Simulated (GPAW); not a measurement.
Runs of GPAW 26.7.0 on ZnS. The structure is cubic, space group F-43m (No. 216). Conventional cell: a = 5.510 Å, b = 5.510 Å, c = 5.510 Å, α = 90.00°, β = 90.00°, γ = 90.00°. Around Zn (site symmetry -43m) lie 4 S at 2.39 Å. Around S (site symmetry -43m) lie 4 Zn at 2.39 Å. 

| task | level | potentials or basis | cell | k mesh | cutoff (eV) | smearing | response ecut | maxiter | response k mesh | response bands | kernels | gap on the mesh (eV) | pressure (GPa) |
| --- | --- | --- | --- | --- | --- | --- | --- | --- | --- | --- | --- | --- | --- |
| dielectric tensor | PBE | GPAW PAW data sets (gpaw-data 1.2.1), pw | F-43m, 20.91 Å³/atom | 7 × 7 × 7 | 450 | fermi-dirac 0.001 eV | 80 eV | 150 | 21 × 21 × 21 | 29 | ["RPA"] | (b) | - |
| single point | PBEsol | PAW data sets generated in the run's folder for this functional, pw | F-43m, 19.73 Å³/atom | 9 × 9 × 9 | 600 | fermi-dirac 0.05 eV | - | 150 | - | - | - | 1.97 | -2.0 |
| relaxation of cell and atoms | PBEsol | PAW data sets generated in the run's folder for this functional, pw | relaxed to 20 GPa | 9 × 9 × 9 | 600 | fermi-dirac 0.05 eV | - | 150 | - | - | - | 2.78 | 20.0 |
| single point | PBEsol | PAW data sets generated in the run's folder for this functional, pw | atoms moved at random, drawn with an rms of 0.05 Å | 9 × 9 × 9 | 600 | fermi-dirac 0.05 eV | - | 150 | - | - | - | 1.93 | -1.9 |
| single point | PBE | GPAW PAW data sets (gpaw-data 1.2.1), pw | F-43m, 19.73 Å³/atom | 7 × 7 × 7 | 450 | fermi-dirac 0.05 eV | - | 120 | - | - | - | 2.11 | (a) |

Alike in all rows: no spin polarisation.

Problem. Fill in the values left out.

Solution. (a) 1.2; (b) 1.86.

Caveats: an odd mesh through Γ misses points on the zone boundary, where band edges often lie (some runs); the long-wavelength limit can be off by several per cent where d states take part (some runs); the real-space grid changes only in steps as the cell moves (some runs); the volume moved by over 15 % at a fixed basis, so the end points are rough (some runs); the cutoff is short for stress and forces, so pressures can be off by a GPa or more (some runs).

Time and hardware: 5 timed runs behind this (inputs of 2 atoms) took 17 s to 6.1 min of wall time each (median 75 s), on one thread of various AMD EPYC, Arm Neoverse and Intel Xeon processors. Among them: PBE single point, 17 s; PBEsol single point (2 runs), 17 s to 2.1 min each; PBEsol cell relaxation, 75 s. This isn't a like-for-like benchmark. The hosts were shared, so the times are rough.
